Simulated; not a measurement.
# BaPbO3 (Pm-3m): band structure with PBEsol

Aim: the band structure of BaPbO3 with PBEsol.

Everything below comes from runs of the program. Logs are shortened: lines on timing, memory, paths and dates and some standing lists are left out, and cuts for length are marked.

## Step 1: The structure

Symmetry: Pm-3m, No. 221, cubic system. The conventional cell has a = 4.362 Å, b = 4.362 Å, c = 4.362 Å, α = 90.00°, β = 90.00°, γ = 90.00°. Around Pb (site symmetry m-3m) lie 6 O at 2.18 Å. Ba (site symmetry m-3m) has 12 O at 3.08 Å as nearest neighbours. O (site symmetry 4/mmm) is surrounded by 2 Pb at 2.18 Å.

The cell comes from a database or a generator and needn't be the stable form of this composition.

## Step 2: Band structure, PBEsol

File input.yaml:

```yaml
crystal:
  lattice:
    - [4.362221, 0.0, 0.0]
    - [0.0, 4.362221, 0.0]
    - [0.0, 0.0, 4.362221]
  atoms:
    - { symbol: Pb, position: [0.0, 0.0, 0.0] }
    - { symbol: Ba, position: [0.5, 0.5, 0.5] }
    - { symbol: O, position: [0.5, 0.0, 0.0] }
    - { symbol: O, position: [0.0, 0.0, 0.5] }
    - { symbol: O, position: [0.0, 0.5, 0.0] }
hamiltonian:
  xc: pbesol
  pseudopotentials: { kind: paw }
kpoints:
  mp_grid: { grid: [6, 6, 6] }
  band_path:
    path:
      - [[0.0, 0.0, 0.0], [0.0, 0.5, 0.0], [0.5, 0.5, 0.0], [0.0, 0.0, 0.0], [0.5, 0.5, 0.5], [0.0, 0.5, 0.0]]
      - [[0.5, 0.5, 0.0], [0.5, 0.5, 0.5]]
    npoints: 14
scf:
  occupations: { method: fermi_dirac, width: 0.05 }
  n_extra_bands: 12
output:
  forces: true
  stress: true
  eigenvalues: true
  fatbands: true
```

Potentials or basis: built-in PAW.

Started as:

```bash
$ dft run input.yaml --threads 2 --pin off --max-ram 5632MiB --backend cpu --events-out ev --progress --plain --runs-dir out
```

Log:

```text
Warning: RAYON_NUM_THREADS=2 ignored (pool sized by the plan → 2); use --threads N
scf.n_extra_bands = 12 over 21 filled bands (N_el = 42.0): the run solves 33 bands
Engine: dft, aarch64-unknown-linux-gnu
Pseudopotentials: kind: paw
Pseudopotential: Pb, paw, valence charge 14, recommended cutoff 420 eV (normal), Pb.paw
Pseudopotential: Ba, paw, valence charge 10, recommended cutoff 420 eV (normal), Ba.paw
Pseudopotential: O, paw, valence charge 6, recommended cutoff 420 eV (normal), O.paw
Functional definition: PBEsol
  exchange = pbesol_x
  correlation = pbesol_c
Crystal: 5 atoms, lattice volume = 83.009 Å³
Basis set: ecut = 420 eV, 1647 PW (Γ), exchange–correlation on 60×60×60 points (8 copies of the dense FFT grid, shifted against one another)
Bands: 33, of which v1, the nominal top of the filled ones, is band 21 counted from 1 (20 counted from 0)
Symmetry: 48 space group operations
Space group: Pm-3m (ITA 221), of the structure as read, at distance tolerance 4.4e-5 Å
k-points: 20 of 216
Non-local potential: Pb, projectors of the file, l = 0: 2, l = 1: 2, l = 2: 2, l = 3: 2
Non-local potential: Ba, projectors of the file, l = 0: 3, l = 1: 2, l = 2: 2, l = 3: 2
Non-local potential: O, projectors of the file, l = 0: 2, l = 1: 2, l = 2: 1
PAW form: soft (Blöchl's): semilocal exchange-correlation on the pseudo side does not see the compensation charge
PAW frozen core: Pb, regenerated for the run's functional, and the local potential with it (the file was generated under x = pbe(κ = 0.804, μ = 0.2195149727645171), c = pbe(β = 0.06672455060314922))
PAW frozen core: Ba, regenerated for the run's functional, and the local potential with it (the file was generated under x = pbe(κ = 0.804, μ = 0.2195149727645171), c = pbe(β = 0.06672455060314922))
PAW frozen core: O, regenerated for the run's functional, and the local potential with it (the file was generated under x = pbe(κ = 0.804, μ = 0.2195149727645171), c = pbe(β = 0.06672455060314922))
PAW one-centre angular grid: Pb, 590 points (default); XC on 64 Gauss nodes
PAW one-centre angular grid: Ba, 194 points (default); XC on 64 Gauss nodes
PAW one-centre angular grid: O, 110 points (default); XC on 64 Gauss nodes
Initial density: superposition of atomic densities (neutral atoms: chi_scale 0, normalization atom), corrected by the library's trained network
Initial wavefunctions: pseudopotential atomic-orbital guess
Functional: x = pbesol(κ = 0.804, μ = 0.12345679012345678), c = pbesol(β = 0.046)
SCF iter   1: F=—  HF=-19301.095182 eV  |F-HF|=—  |Δ(HF+E_count)|=         —  Δρ=1.44e-2  dr2=1.50e-1  ethr=1.77e-3  ⟨swp⟩=9.1  Hψ=4306  notcnv=0  defer=38
preconditioner: auto → Resta (q_TF=auto, 2.435 Å⁻¹)  ε∞=3.4  [insulator: Δε(μ)=0.447 eV  Ē_g=17.213 eV  σ=0.050 eV  W_gap=0.72  n_scr=18 (ndim 8)  ℏωp=26.4 eV  f_vac=0.003  D(μ)=1.06/eV (n_scr^D=6)  ε∞_Penn≈3.4]
SCF iter   2: F=—  HF=-19301.058956 eV  |F-HF|=—  |Δ(HF+E_count)|=   3.62e-2  Δρ=6.06e-3  dr2=3.37e-2  ethr=3.56e-4  ⟨swp⟩=2.4  Hψ=1042  notcnv=0  defer=97
SCF iter   3: F=—  HF=-19301.051120 eV  |F-HF|=—  |Δ(HF+E_count)|=   7.84e-3  Δρ=1.39e-3  dr2=6.27e-4  ethr=8.03e-5  ⟨swp⟩=2.2  Hψ=837  notcnv=0  defer=103
SCF iter   4: F=—  HF=-19301.051075 eV  |F-HF|=—  |Δ(HF+E_count)|=   4.44e-5  Δρ=4.80e-4  dr2=2.39e-4  ethr=1.49e-6  ⟨swp⟩=3.0  Hψ=1026  notcnv=0  defer=103
SCF iter   5: F=—  HF=-19301.051034 eV  |F-HF|=—  |Δ(HF+E_count)|=   4.12e-5  Δρ=1.91e-4  dr2=3.87e-5  ethr=5.68e-7  ⟨swp⟩=2.0  Hψ=644  notcnv=0  defer=103
SCF iter   6: F=—  HF=-19301.050814 eV  |F-HF|=—  |Δ(HF+E_count)|=   2.20e-4  Δρ=2.70e-5  dr2=9.18e-7  ethr=9.22e-8  ⟨swp⟩=2.0  Hψ=704  notcnv=0  defer=103
SCF iter   7: F=-19301.050814 eV  HF=-19301.050814 eV  |F-HF|=3.95e-9  |Δ(HF+E_count)|=   1.30e-7  Δρ=2.44e-6  dr2=6.31e-9  ethr=2.38e-10  ⟨swp⟩=12.7  Hψ=4329  notcnv=0
SCF 1 converged in 7 iterations: F = -19301.050814 eV  dr2 = 6.31e-9
NSCF: frozen V_eff on 86 k-points
SCF converged after 7 iterations
Free energy (F): -19301.050814 eV
Harris-Foulkes:  -19301.050814 eV  (|F-HF|=3.95e-9)
Internal energy: -19301.041986 eV  (E = F + TS)
E sigma→0 (E₀):  -19301.046400 eV
Entropy (-TS):   -0.008829 eV (-1.766 meV/atom)
Fermi energy:    8.331154 eV
--- Per-component energies (eV) ---
  E_band       = -49.098871
  E_kinetic    = 979.453045
  E_local      = -2413.605573  (includes V_loc(G=0)·N_el)
  E_nonlocal   = 559.925355
  E_hartree    = 932.478451
  E_xc         = -600.437057
  E_vxc        = -544.346950  (∫ρ·V_xc dr)
  E_paw        = -15863.071935  (= ΣΔE_a)
  E_vpaw       = -495.491023  (= ΣTr[D̂ρ^β])
  E_aug_tail   = 0.007087  (compensation charges beyond the density's cutoff)
  E_ewald      = -2896.110772
  E_core_change = 0.319413  (= ΣΔE_core)
  E_smearing   = -0.008829  (= −TS)
  E_closure    = 0.000000  (closes the sum)
  Σ components = -19301.050814   (vs F -19301.050814, Δ=0.00e0)
--- Forces (eV/Å), atoms counted from 1 ---
  atom   1  Pb    -0.00000000     0.00000000    -0.00000000
  atom   2  Ba     0.00000000    -0.00000000     0.00000000
  atom   3  O     -0.00000000    -0.00000000    -0.00000000
  atom   4  O      0.00000000    -0.00000000     0.00000000
  atom   5  O      0.00000000     0.00000000     0.00000000
  max |Σ_I F_I| component: 2.76e-29 eV/Å
--- Stress (GPa, compression-positive) ---
       -5.452431       0.000000       0.000000
       -0.000000      -5.452431       0.000000
        0.000000       0.000000      -5.452431
  P = ⅓ Tr σ = -5.4524 GPa (-54.524 kbar)
--- Band table (eV; the first three rows and the last of 20) ---
  k-point 0: bands = ["-17.0916", "-9.0801", "-9.0801", "-8.8182", "-6.7410", "-6.7410", "-6.7410", "-4.5410", "-4.5410", "-2.2183", "-2.2183", "-2.2183", "4.2888", "4.2888", "4.2888", "6.0872", "7.4324", "7.4324", "7.4324", "7.7279", "7.7279", "7.7279", "12.9334", "12.9334", "14.3068", "15.1303", "15.1303", "15.1303", "18.3496", "18.4218", "18.4218", "18.4218", "18.6762"]
  k-point 1: bands = ["-17.0837", "-9.0781", "-9.0139", "-8.7144", "-6.7504", "-6.7504", "-6.7407", "-4.9453", "-4.5394", "-2.1911", "-2.1911", "-2.1684", "3.7470", "4.2891", "4.2891", "6.4902", "7.2877", "7.3852", "7.3852", "7.6787", "7.6787", "8.3198", "13.2805", "13.2972", "14.7852", "15.1791", "15.3697", "15.3697", "18.2659", "18.3313", "18.4424", "18.4424", "18.5933"]
  k-point 2: bands = ["-17.0678", "-9.0739", "-9.0221", "-8.2152", "-6.7692", "-6.7692", "-6.7401", "-5.8607", "-4.5360", "-2.1359", "-2.1359", "-2.1005", "3.2269", "4.2799", "4.2799", "6.4126", "7.0308", "7.3188", "7.3188", "7.5750", "7.5750", "10.0809", "14.0050", "14.0562", "15.2857", "15.8225", "15.8225", "15.9762", "18.0848", "18.2928", "18.3761", "18.4970", "18.4970"]
  k-point 19: bands = ["-17.0139", "-7.7216", "-7.7216", "-7.7216", "-7.1342", "-7.1342", "-6.8206", "-6.8206", "-6.8206", "-2.4364", "-2.4364", "-2.4364", "-0.7925", "6.9416", "6.9416", "6.9416", "8.1703", "8.1703", "8.2696", "8.2696", "8.2696", "12.9007", "12.9007", "12.9007", "14.4209", "16.9406", "16.9406", "17.9012", "18.0554", "18.0554", "18.0554", "18.1464", "18.1464"]
```

bands.tsv:

```text
# k_distance	band_0	band_1	band_2	band_3	band_4	band_5	band_6	band_7	band_8	band_9	band_10	band_11	band_12	band_13	band_14	band_15	band_16	band_17	band_18	band_19	band_20	band_21	band_22	band_23	band_24	band_25	band_26	band_27	band_28	band_29	band_30	band_31	band_32
# fermi_ev = 8.331154
[... 99 lines left out ...]
5.393478	-25.345279	-16.106822	-16.053712	-16.053712	-15.465330	-15.409104	-15.151537	-15.151140	-15.151140	-10.765477	-10.765477	-10.763257	-9.108741	-1.401010	-1.390284	-1.390284	-0.199672	-0.160834	-0.074898	-0.074898	-0.061910	4.575468	4.593328	4.593328	6.084462	8.556376	8.613809	9.530190	9.708519	9.708519	9.760214	9.815130	9.818756
5.444919	-25.345010	-16.052748	-16.052748	-16.052748	-15.465330	-15.465330	-15.151792	-15.151792	-15.151792	-10.767574	-10.767574	-10.767574	-9.123611	-1.389590	-1.389590	-1.389590	-0.160809	-0.160809	-0.061515	-0.061515	-0.061515	4.569498	4.569498	4.569498	6.089698	8.609447	8.609447	9.570071	9.724284	9.724284	9.724284	9.815198	9.815198
```

Wall time 6.8 s (2 threads of Arm Neoverse V1, shared host); peak memory 0.37 GiB.

Results:

| Quantity | Value |
| --- | --- |
| Free energy | -19301.0508 eV |
| Pressure | -5.5 GPa |
| Band gap on the k mesh | none (metal or under the smearing width) |

Levels at the corners of the path, in eV from the Fermi level:
```tsv
point	band 17	band 18	band 19	band 20	band 21	band 22	band 23	band 24	band 25	band 26
Γ	-0.90	-0.90	-0.90	-0.60	-0.60	-0.60	4.60	4.60	5.98	6.80
X	-1.42	-1.02	-1.02	-0.82	-0.82	2.84	6.06	6.07	7.01	7.70
M	-1.26	-1.14	-1.14	-0.17	-0.10	4.57	6.65	6.89	7.28	7.28
Γ	-0.90	-0.90	-0.90	-0.60	-0.60	-0.60	4.60	4.60	5.98	6.80
R	-0.16	-0.16	-0.06	-0.06	-0.06	4.57	4.57	4.57	6.09	8.61
X	-1.42	-1.02	-1.02	-0.82	-0.82	2.84	6.06	6.07	7.01	7.70
M	-1.26	-1.14	-1.14	-0.17	-0.10	4.57	6.65	6.89	7.28	7.28
R	-0.16	-0.16	-0.06	-0.06	-0.06	4.57	4.57	4.57	6.09	8.61
```

Caveat: the pressure holds a Pulay correction of +0.5 GPa for the finite cutoff; spin-orbit coupling is left out, which moves the levels of the heavy elements; the PAW data sets come from PBE, with cores solved anew for the run's functional, which leaves a small shift of forces and pressure.
